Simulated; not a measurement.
**SiO$_{2}$ under pressure**

Method: DFT LDA, scalar-relativistic, plane waves, PAW. Settings: 420 eV cutoff, 6×6×6 k-mesh, Gaussian smearing of 0.02 eV, no spin polarisation.

Reference structure (relaxed):

```yaml
crystal:
  lattice:
    - [-4.89465, 4.26668, 2.54552]
    - [4.89465, -4.26668, 2.54552]
    - [4.89465, 4.26668, -2.54552]
  atoms:
    - { symbol: Si, position: [0.84986, 0.59197, 0.44111] }
    - { symbol: Si, position: [0.15086, 0.40875, 0.55889] }
    - { symbol: Si, position: [0.84986, 0.90875, 0.75789] }
    - { symbol: Si, position: [0.15086, 0.09197, 0.24211] }
    - { symbol: O, position: [0.92410, 0.76797, 0.27158] }
    - { symbol: O, position: [0.06123, 0.06123, 0.00000] }
    - { symbol: O, position: [0.49639, 0.26797, 0.34387] }
    - { symbol: O, position: [0.49639, 0.65252, 0.72842] }
    - { symbol: O, position: [0.12452, 0.27298, 0.35154] }
    - { symbol: O, position: [0.92144, 0.77298, 0.64846] }
    - { symbol: O, position: [0.06123, 0.56123, 0.50000] }
    - { symbol: O, position: [0.92410, 0.15252, 0.65613] }
```

Cell and atoms are relaxed at each pressure within the symmetry of the start, at zero temperature, so transitions that lower the symmetry aren't seen. The k-mesh given is that at zero pressure and may differ at others. a, b and c are the lengths of the cell vectors above. Gaps are Kohn–Sham gaps over the whole zone.

```csv
P (GPa),V (Å³/atom),V/V0,a (Å),b (Å),c (Å)
-1,18.51,1.045,7.055,7.055,7.055
0,17.72,1.000,6.974,6.974,6.974
1,17.01,0.960,6.903,6.903,6.903
4,14.44,0.815,6.737,6.737,6.737
12,10.08,0.569,6.456,6.456,6.456
25,8.84,0.499,6.351,6.351,6.351
```

(1) Does one equation of state fit all points?

(2) What does pressure do to the gap?

Answers

(1) No: a third-order Birch–Murnaghan curve misses by up to 3.0 GPa, so the compression isn't smooth over this range.

(2) The gaps are 5.60 eV at -1 GPa, 5.67 eV at 0 GPa, 5.72 eV at 1 GPa, 5.90 eV at 4 GPa, 5.25 eV at 12 GPa, 5.28 eV at 25 GPa.

This form isn't the usual stable structure of the compound.

Cost: 6 runs of about 61 core-minutes in all, on Arm Neoverse V1 (shared hosts).